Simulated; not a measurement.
ZnS with an S vacancy — gradients around a point defect

Defect: an S vacancy, neutral cell, 35 atoms; a supercell of ZnS (space group P6_3mc) built from an entry of the Crystallography Open Database (COD), with the ions relaxed around the defect (PBE).

```xyz
35
Lattice="5.7180 3.3013 0.0000 -5.7180 3.3013 0.0000 0.0000 0.0000 18.6900" Properties=species:S:1:pos:R:3 pbc="T T T"
Zn   -0.0019   -0.0011    0.0342
Zn   -1.9041    3.3002    0.0342
Zn    1.9060    3.3035    0.0342
Zn    0.2178    0.1258    9.1831
Zn   -2.1238    3.4270    9.1831
Zn    1.9060    3.0498    9.1831
Zn    0.0345    2.1810    3.2144
Zn    3.7775    2.1810    3.2144
Zn   -3.8120    2.2407    3.2144
Zn   -3.8120    4.4017   12.4738
Zn    0.0000    4.4017   12.3181
Zn   -1.9060    1.1004   12.3181
Zn   -3.8120    4.4017    6.7397
Zn    0.0000    4.4017    6.2322
Zn   -1.9060    1.1004    6.2322
Zn   -0.0183    2.2114   15.5451
Zn    3.8303    2.2114   15.5451
Zn   -3.8120    2.1797   15.5451
S    -0.0199   -0.0115    2.3953
S    -1.8861    3.2898    2.3953
S     1.9060    3.3243    2.3953
S     0.0459    0.0265   11.5540
S    -1.9519    3.3278   11.5540
S     1.9060    3.2483   11.5540
S     0.0694    2.1608    5.5715
S     3.7426    2.1608    5.5715
S    -3.8120    2.2810    5.5715
S    -3.8120    4.4017   14.7917
S     0.0000    4.4017   14.6963
S    -1.9060    1.1004   14.6963
S     0.0000    4.4017    8.5689
S    -1.9060    1.1004    8.5689
S    -0.0018    2.2019   17.9025
S     3.8138    2.2019   17.9025
S    -3.8120    2.1988   17.9025
```

Sites (sets of like atoms) are named by element and the number of their first atom in this list.

The vacancy sits at fractional position (0.3333, 0.0000, 0.4583).

The numbers come from a DFT calculation (PBE, plane waves and PAW, scalar-relativistic, collinear spin, 420 eV cutoff, Γ-centred 3×3×1 k-points, Fermi–Dirac smearing 0.01 eV). Start moments as typed (μB): 0 0 0 0.5 0.5 0.5 0 0 0 0 0 0 0.5 0 0 0 0 0 0 0 0 0 0 0 0 0 0 0 0 0 0 0 0 0 0 by atom.

V_zz is the principal component of the electric field gradient with the largest magnitude, η = (V_xx − V_yy)/V_zz and C_Q = eQV_zz/h.

Moments used: Q(67Zn) = 122.0 mb; Q(33S) = -69.40 mb.

The last gradient column comes from a run on the pure host: its own cell of 12 atoms at the same lattice, PBE, 8×8×2 k-points, ions relaxed with PBE. Small differences can come from the two k-meshes.

Problem. List the sites by distance from the defect with their parameters.

Solution. The start moments die out, and the cell ends without spin.

| site | atoms alike | distance (Å) | V_zz (10²¹ V/m²) | η | C_Q (MHz) | V_zz (η) in the pure host |
| --- | --- | --- | --- | --- | --- | --- |
| Zn13 | 1 | 1.83 | -0.54 | 0.00 | -1.60 | 0.051 (0.00) |
| Zn4 | 3 | 2.04 | 2.85 | 0.23 | 8.40 | -0.072 (0.00) |
| S25 | 3 | 3.67 | 2.62 | 0.91 | -4.40 | 0.006 (0.00) |
| S22 | 3 | 3.68 | 2.27 | 0.55 | -3.81 | 0.16 (0.00) |
| S31 | 2 | 3.81 | -4.51 | 0.00 | 7.57 | 0.075 (0.00) |
| Zn10 | 1 | 3.91 | -1.06 | 0.00 | -3.14 | 0.073 (0.00) |
| Zn14 | 2 | 4.47 | 0.75 | 0.00 | 2.22 | 0.051 (0.00) |
| Zn11 | 2 | 5.35 | 0.60 | 0.00 | 1.78 | 0.073 (0.00) |
| Zn7 | 3 | 5.77 | -0.77 | 0.67 | -2.26 | 0.073 (0.00) |
| S28 | 1 | 6.23 | 0.49 | 0.00 | -0.825 | 0.006 (0.00) |
| S19 | 3 | 6.56 | 1.01 | 0.55 | -1.70 | 0.16 (0.00) |
| S29 | 2 | 7.22 | 1.03 | 0.00 | -1.72 | 0.006 (0.00) |
| Zn1 | 3 | 8.81 | 0.12 | 0.51 | 0.340 | -0.072 (0.00) |
| S33 | 3 | 9.59 | 0.97 | 0.05 | -1.62 | 0.075 (0.00) |

The nearest sites are listed, then the nearest (where missing) and the farthest of each element: 14 of 15 sites, with |V_zz| up to 0.31 on the others.

Against the pure host, among the host's own atoms, the gradient tensor moves most on S31 at 3.81 Å, by 4.59 along its most changed direction (V_zz from 0.075 to -4.51); on S33, the farthest listed (9.59 Å), it moves by 0.90. On Zn4, Zn7 and Zn1 the largest value lies along another axis than in the host, so the two V_zz can't be compared directly. On Zn13, S31 and Zn10 the defect's part outweighs the host's, and V_zz turns sign along the same axis.

The defect repeats with the cell of 35 atoms, so it feels its images. S31, Zn14, Zn11, S29, Zn1 and S33 lie about as near to a second image as to the first, so V_zz and η there (zeros too) aren't those beside a lone defect.  Where η is near 1 the sign of V_zz means little.

The relaxation (5 steps) took 97 s of wall time (6 min of CPU time) and 3.3 GiB at its peak, on 4 threads of Intel Xeon Platinum 8375C CPU @ 2.90GHz (Ice Lake) (x86_64; 16 cores open to the job, memory cap 8.0 GiB, no GPU), a shared host with a load of 0.6 a core.
